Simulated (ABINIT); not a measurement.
# CrN (F-43m) in ABINIT: single point with LDA+U

Aim: the single point of CrN with LDA+U.

All numbers are computed with ABINIT 10.8.3 (patched build); they aren't measurements. Logs are shortened: lines on timing, memory, paths and dates and some standing lists are left out, and cuts for length are marked. The log counts tension as positive stress, the text compression.

**1. Starting point**

Symmetry: F-43m, No. 216, cubic system. The conventional cell has a = 4.400 Å, b = 4.400 Å, c = 4.400 Å, α = 90.00°, β = 90.00°, γ = 90.00°. Cr (site symmetry -43m) has 4 N at 1.91 Å as nearest neighbours. N (site symmetry -43m) has 4 Cr at 1.91 Å as nearest neighbours.

The cell comes from a database or a generator and needn't be the stable form of this composition.

**2. Single point, LDA+U, collinear spin, ferromagnetic start**

run.abi reads:

```
pp_dirpath "./"
pseudos "Cr.LDA_PW-JTH.xml, N.LDA_PW-JTH.xml"

acell 3*1.0
rprim
     0.0000000000     4.1571295488     4.1571295488
     4.1571295488     0.0000000000     4.1571295488
     4.1571295488     4.1571295488     0.0000000000
ntypat 2
znucl 24 7
natom 2
typat 1 2
xred
     0.7500000000     0.7500000000     0.7500000000
     0.0000000000     0.0000000000     0.0000000000

ecut 26.0
pawecutdg 48.0

kptopt 1
ngkpt 8 8 8
nshiftk 1
shiftk 0.0 0.0 0.0

ixc 7

nband 15
occopt 3
tsmear 0.00183747

nsppol 2
spinat
     0.0000000000     0.0000000000     3.0000000000
     0.0000000000     0.0000000000     0.0000000000

usepawu 1
lpawu 2 -1
upawu 1.0 0.0 eV
jpawu 0.0 0.0 eV

nstep 100
tolvrs 1.0e-9

iomode 3
prtwf 0
prtden 0
prteig 0
prtebands 0
```

Potentials or basis: JTH PAW LDA v2.0.

Launch:

```
abinit run.abi > log 2>&1
```

run.abo:

```text
.Version 10.8.3 of ABINIT
 Symmetries : space group F-4 3 m (#216); Bravais cF (face-center cubic)
================================================================================
 Values of the parameters that define the memory need of the present run
     intxc =       0    ionmov =       0      iscf =      17    lmnmax =      18
     lnmax =       6     mgfft =      30  mpssoang =       3    mqgrid =    3001
     natom =       2  nloc_mem =       2    nspden =       2   nspinor =       1
    nsppol =       2      nsym =      24    n1xccc =       1    ntypat =       2
    occopt =       3   xclevel =       1
       mpw =         920          nfft =       27000          nkpt =          29
 PAW method is used; the additional fine FFT grid is defined by:
   mgfftf=        40    nfftf =     64000
================================================================================
================================================================================

--------------------------------------------------------------------------------
------------- Echo of variables that govern the present computation ------------
--------------------------------------------------------------------------------
 -outvars: echo values of preprocessed input variables --------
            acell      1.0000000000E+00  1.0000000000E+00  1.0000000000E+00 Bohr
              amu      5.19961000E+01  1.40067400E+01
             ecut      2.60000000E+01 Hartree
              ixc           7
         kptrlatt        8    0    0      0    8    0      0    0    8
          kptrlen      4.70325519E+01
            lpawu           2      -1
            natom           2
            nband          15
            ngfft          30      30      30
          ngfftdg          40      40      40
             nkpt          29
           nspden           2
           nsppol           2
            nstep         100
             nsym          24
           ntypat           2
           occopt           3
        pawecutdg      4.80000000E+01 Hartree
           prtden           0
        prtebands           0
           prteig           0
            prtwf           0
            rprim      0.0000000000E+00  4.1571295488E+00  4.1571295488E+00
                       4.1571295488E+00  0.0000000000E+00  4.1571295488E+00
                       4.1571295488E+00  4.1571295488E+00  0.0000000000E+00
          spgroup         216
           spinat      0.0000000000E+00  0.0000000000E+00  3.0000000000E+00
                       0.0000000000E+00  0.0000000000E+00  0.0000000000E+00
           tolvrs      1.00000000E-09
           tsmear      1.83747000E-03 Hartree
            typat      1  2
            upawu      3.67493222E-02  0.00000000E+00 Hartree
          usepawu           1
           useylm           1
           xangst      3.2997873278E+00  3.2997873278E+00  3.2997873278E+00
                       0.0000000000E+00  0.0000000000E+00  0.0000000000E+00
            xcart      6.2356943232E+00  6.2356943232E+00  6.2356943232E+00
                       0.0000000000E+00  0.0000000000E+00  0.0000000000E+00
             xred      7.5000000000E-01  7.5000000000E-01  7.5000000000E-01
                       0.0000000000E+00  0.0000000000E+00  0.0000000000E+00
            znucl       24.00000    7.00000

================================================================================

 chkinp: Checking input parameters for consistency.

================================================================================
== DATASET  1 ==================================================================

--- !DatasetInfo
iteration_state: {dtset: 1, }
dimensions: {natom: 2, nkpt: 29, mband: 15, nsppol: 2, nspinor: 1, nspden: 2, mpw: 920, }
cutoff_energies: {ecut:  26.0, pawecutdg:  48.0, }
electrons: {nelect:   1.90000000E+01, charge:   0.00000000E+00, occopt:   3.00000000E+00, tsmear:   1.83747000E-03, }
meta: {optdriver: 0, ionmov: 0, optcell: 0, iscf: 17, paral_kgb: 0, }
...

 Exchange-correlation functional for the present dataset will be:
  LDA: Perdew-Wang 92 LSD fit to Ceperley-Alder data - ixc=7
  J.P.Perdew and Y.Wang, PRB 45, 13244 (1992)

 Real(R)+Recip(G) space primitive vectors, cartesian coordinates (Bohr,Bohr^-1):
 R(1)=  0.0000000  4.1571295  4.1571295  G(1)= -0.1202753  0.1202753  0.1202753
 R(2)=  4.1571295  0.0000000  4.1571295  G(2)=  0.1202753 -0.1202753  0.1202753
 R(3)=  4.1571295  4.1571295  0.0000000  G(3)=  0.1202753  0.1202753 -0.1202753
 Unit cell volume ucvol=  1.4368475E+02 bohr^3
 Angles (23,13,12)=  6.00000000E+01  6.00000000E+01  6.00000000E+01 degrees

 Coarse grid specifications (used for wave-functions):

 getcut: wavevector=  0.0000  0.0000  0.0000  ngfft=  30  30  30
         ecut(hartree)=     26.000   => boxcut(ratio)=   2.22558
[... 106 lines left out ...]
  Sum:                 8.354470     6.482983     14.837453     1.871487
 Total magnetization (from the atomic spheres):                1.871487
 Total magnetization (exact up - dn):                          1.998541

 ---------- DFT+U DATA ---------------------------------------------------

 ====== For Atom     1, occupations for correlated orbitals. lpawu =   2

 Atom   1. Occ. for lpawu and for spin  1 =   2.84319
 Atom   1. Occ. for lpawu and for spin  2 =   0.90849
 => On atom   1,  local Mag. for lpawu is       -1.934701

 == Occupation matrix for correlated orbitals:

 Occupation matrix for spin  1
     0.44250    0.00000    0.00000    0.00000    0.00000
     0.00000    0.44250    0.00000    0.00000    0.00000
     0.00000    0.00000    0.75785    0.00000    0.00000
     0.00000    0.00000    0.00000    0.44250    0.00000
     0.00000    0.00000    0.00000    0.00000    0.75785

 Occupation matrix for spin  2
     0.24627    0.00000    0.00000    0.00000    0.00000
     0.00000    0.24627    0.00000    0.00000    0.00000
     0.00000    0.00000    0.08484    0.00000    0.00000
     0.00000    0.00000    0.00000    0.24627    0.00000
     0.00000    0.00000    0.00000    0.00000    0.08484

================================================================================

 ----iterations are completed or convergence reached----

 Mean square residual over all n,k,spin=   25.180E-12; max=  54.454E-10
 reduced coordinates (array xred) for    2 atoms
       0.750000000000      0.750000000000      0.750000000000
       0.000000000000      0.000000000000      0.000000000000
 rms dE/dt=  7.4375E-31; max dE/dt=  1.0518E-30; dE/dt below (all hartree)
    1      -0.000000000000      0.000000000000      0.000000000000
    2       0.000000000000      0.000000000000      0.000000000000

 cartesian coordinates (angstrom) at end:
    1      3.29978732775603     3.29978732775603     3.29978732775603
    2      0.00000000000000     0.00000000000000     0.00000000000000

 cartesian forces (hartree/bohr) at end:
    1     -0.00000000000000     0.00000000000000     0.00000000000000
    2      0.00000000000000    -0.00000000000000    -0.00000000000000
 frms,max,avg= 1.2112153E-31 1.8976096E-31   0.000E+00  0.000E+00  0.000E+00 h/b

 cartesian forces (eV/Angstrom) at end:
    1     -0.00000000000000     0.00000000000000     0.00000000000000
    2      0.00000000000000    -0.00000000000000    -0.00000000000000
 frms,max,avg= 6.2283193E-30 9.7579010E-30   0.000E+00  0.000E+00  0.000E+00 e/A
 length scales=  1.000000000000  1.000000000000  1.000000000000 bohr
              =  0.529177210544  0.529177210544  0.529177210544 angstroms
 Fermi (or HOMO) energy (hartree) =   0.30091   Average Vxc (hartree)=  -0.44913
 Magnetization (Bohr magneton)=  1.99854417E+00
 Total spin up =  1.04992721E+01   Total spin down =  8.50072792E+00
 Eigenvalues (hartree) for nkpt=  29  k points, SPIN UP:
 kpt#   1, nband= 15, wtk=  0.00195, kpt=  0.0000  0.0000  0.0000 (reduced coord)
  -2.36282   -1.31958   -1.31958   -1.31958   -0.30137    0.09279    0.09279    0.09279
   0.24285    0.24285    0.39719    0.45009    0.45009    0.45009    0.85257
      occupation numbers for kpt#   1
   1.00000    1.00000    1.00000    1.00000    1.00000    1.00000    1.00000    1.00000
   1.00000    1.00000    0.00000    0.00000    0.00000    0.00000    0.00000
 prteigrs : prtvol=0 or 1, do not print more k-points.

 Eigenvalues (hartree) for nkpt=  29  k points, SPIN DOWN:
 kpt#   1, nband= 15, wtk=  0.00195, kpt=  0.0000  0.0000  0.0000 (reduced coord)
  -2.28709   -1.24586   -1.24586   -1.24586   -0.29929    0.11475    0.11475    0.11475
   0.34139    0.34139    0.40551    0.48840    0.48840    0.48840    0.87458
      occupation numbers for kpt#   1
   1.00000    1.00000    1.00000    1.00000    1.00000    1.00000    1.00000    1.00000
   0.00000    0.00000    0.00000    0.00000    0.00000    0.00000    0.00000
 prteigrs : prtvol=0 or 1, do not print more k-points.

--- !EnergyTerms
iteration_state     : {dtset: 1, }
comment             : Components of total free energy in Hartree
kinetic             :  2.13531380068889E+01
hartree             :  2.26930931997757E+01
xc                  : -7.39396083055194E+00
Ewald energy        : -6.76864613533615E+01
psp_core            :  3.92174484120026E+00
local_psp           : -6.58708644944463E+01
PAW spherical_terms : -4.57415829500164E+00
internal            : -9.75574689254965E+01
'-kT*entropy'       : -3.21076515941415E-04
total_energy        : -9.75577900020124E+01
total_energy_eV     : -2.65468270504906E+03
...

--- !EnergyTermsDC
iteration_state     : {dtset: 1, }
comment             : '"Double-counting" decomposition of free energy'
band_energy         : -1.14286256637390E+01
Ewald energy        : -6.76864613533615E+01
psp_core            :  3.92174484120026E+00
xc_dc               : -2.07371554824640E+01
PAW spherical_terms : -1.62696884233715E+00
internal            : -9.75574665007013E+01
'-kT*entropy'       : -3.21076515941415E-04
total_energy_dc     : -9.75577875772173E+01
total_energy_dc_eV  : -2.65468263906703E+03
...

--- !EnergyTermsWithPAWCore
iteration_state     : {dtset: 1, }
comment             : 'Components of total free energy, including PAW core contributions'
Total energy        : -1.10325805056899E+03
Total energy DC     : -1.10325804814419E+03
Total energy (eV)   : -3.00211809430208E+04
Total energy DC (eV): -3.00211808770387E+04
...

 Cartesian components of stress tensor (hartree/bohr^3)
  sigma(1 1)=  3.52587682E-04  sigma(3 2)=  0.00000000E+00
  sigma(2 2)=  3.52587682E-04  sigma(3 1)=  0.00000000E+00
  sigma(3 3)=  3.52587682E-04  sigma(2 1)=  0.00000000E+00

-Cartesian components of stress tensor (GPa)         [Pressure= -1.0373E+01 GPa]
- sigma(1 1)=  1.03734877E+01  sigma(3 2)=  0.00000000E+00
- sigma(2 2)=  1.03734877E+01  sigma(3 1)=  0.00000000E+00
- sigma(3 3)=  1.03734877E+01  sigma(2 1)=  0.00000000E+00

== END DATASET(S) ==============================================================
================================================================================

 -outvars: echo values of variables after computation  --------
            acell      1.0000000000E+00  1.0000000000E+00  1.0000000000E+00 Bohr
           etotal     -9.7557787577E+01
            fcart     -1.8976096269E-31  6.3253654231E-32  6.3253654231E-32
                       1.8976096269E-31 -6.3253654231E-32 -6.3253654231E-32
            rprim      0.0000000000E+00  4.1571295488E+00  4.1571295488E+00
                       4.1571295488E+00  0.0000000000E+00  4.1571295488E+00
                       4.1571295488E+00  4.1571295488E+00  0.0000000000E+00
           strten      3.5258768176E-04  3.5258768176E-04  3.5258768176E-04
                       0.0000000000E+00  0.0000000000E+00  0.0000000000E+00
           xangst      3.2997873278E+00  3.2997873278E+00  3.2997873278E+00
                       0.0000000000E+00  0.0000000000E+00  0.0000000000E+00
             xred      7.5000000000E-01  7.5000000000E-01  7.5000000000E-01
                       0.0000000000E+00  0.0000000000E+00  0.0000000000E+00
 Calculation completed.
```

It took 36 s on 1 thread of Arm Neoverse V2, shared host; peak memory 0.11 GiB.

What came out:

* Free energy: -2654.6826 eV
* Pressure: -10.4 GPa
* Band gap on the k mesh: none (metal or under the smearing width)
* Net moment: 2.00 μB per cell
* Site moments: Cr +1.95; N -0.08 μB
* Valence electrons inside the program's atomic spheres: Cr 12.24; N 2.59

Eigenvalues of the final occupation matrices:
```tsv
site	spin	trace	eigenvalues
atom 1	1	2.84	0.44 0.44 0.44 0.76 0.76
atom 1	2	0.91	0.08 0.08 0.25 0.25 0.25
```

Caveat: a cell with one magnetic atom can't hold antiferromagnetic order, which such compounds often take. The state reached can hang on the start; a lower one may exist.
